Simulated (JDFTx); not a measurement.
Here is a JDFTx 1.7.0 (patched build) calculation.

TiRh.in

```
lattice \
    5.8868786029     0.0000000000     0.0000000000 \
    0.0000000000     5.8868786029     0.0000000000 \
    0.0000000000     0.0000000000     5.8868786029
coords-type Lattice
ion Rh    -0.0093810000     0.0090520000     0.0154530000 1
ion Ti     0.5074960000     0.4973840000     0.4860700000 1

ion-species pseudo/Rh.upf
ion-species pseudo/Ti.upf
elec-cutoff 44 352
elec-ex-corr gga-PBE
kpoint-folding 9 9 9
elec-smearing Fermi 0.0018374661
elec-n-bands 21
electronic-SCF nIterations 100 energyDiffThreshold 1e-09
electronic-minimize nIterations 30 energyDiffThreshold 1e-7
converge-empty-states yes
forces-output-coords Cartesian

dump-name run.$VAR
dump End Ecomponents EigStats BandEigs Kpoints Forces Stress
```

Potentials or basis: PseudoDojo-SR-PBE-0.5-standard.

Launch:

```bash
$ jdftx -c 1 -i TiRh.in -o TiRh.out
```

Q: What does it give for the largest force?

A: 0.442 eV/Å.

Q: What does it give for the band gap on the k mesh?

A: None (metal or under the smearing width).

Q: Estimate the pressure.

A: -0.1 GPa.

Stress tensor (GPa, compression positive):
```
 0.06 -0.07 -0.16
-0.07  0.18  0.11
-0.16  0.11 -0.45
```

The PBE single point behind this (2 atoms in its input) took 12 min (wall time) on one thread of Arm Neoverse V2. The host was shared with other jobs.
